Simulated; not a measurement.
Computed with DFT PBE, scalar-relativistic, plane waves, PAW. Cutoff 420 eV, Γ-centred meshes of about 0.25 Å⁻¹ or finer for metals and 0.3 Å⁻¹ for insulators (2π included), Gaussian smearing. No spin polarisation.

A is a structure of TlCl on record, a cell as deposited in COD. B is the lowest cell that a search over 44 trial structures found without seeing A, relaxed at this level.

A.

```
Tl Cl
1.0
     3.83400    0.00000    0.00000
     0.00000    3.83400    0.00000
     0.00000    0.00000    3.83400
Tl Cl
1 1
Direct
  0.00000 0.00000 0.00000
  0.50000 0.50000 0.50000
```

B.

```
Tl Cl
1.0
     0.00000    3.26551    3.26551
     3.26551    0.00000    3.26551
     3.26551    3.26551    0.00000
Tl Cl
1 1
Direct
  0.00000 0.00000 0.00000
  0.50000 0.50000 0.50000
```

Task: Relax A in the same way. Is it the structure of B, and which is lower?

Result: The two differ. A relaxes to Pm-3m (No. 221), 47 meV/atom higher than B; its volume changes by 5.0 % to 29.60 Å³/atom. The search had met this structure but ranked it below its leader. A cell on record that lies higher can be a polymorph of other temperatures or pressures, or show the functional's error.

Spin–orbit coupling, which can matter for Tl, is left out. Some candidate types were left out of the draw beforehand, so a known form may be missing.

Of two of the runs behind this (PBE cell relaxation; inputs of 2 atoms), the shorter needed 7.1 s of wall time and the longer 7.8 s, on one thread of Intel Xeon Platinum 8259CL (Skylake/Cascade Lake). Launch command: `dft run input.yaml --threads 1 --pin off --max-ram 2560MiB --backend cpu --events-out ev --progress --plain --runs-dir out`. The hosts were shared with other jobs. The program was a development build.
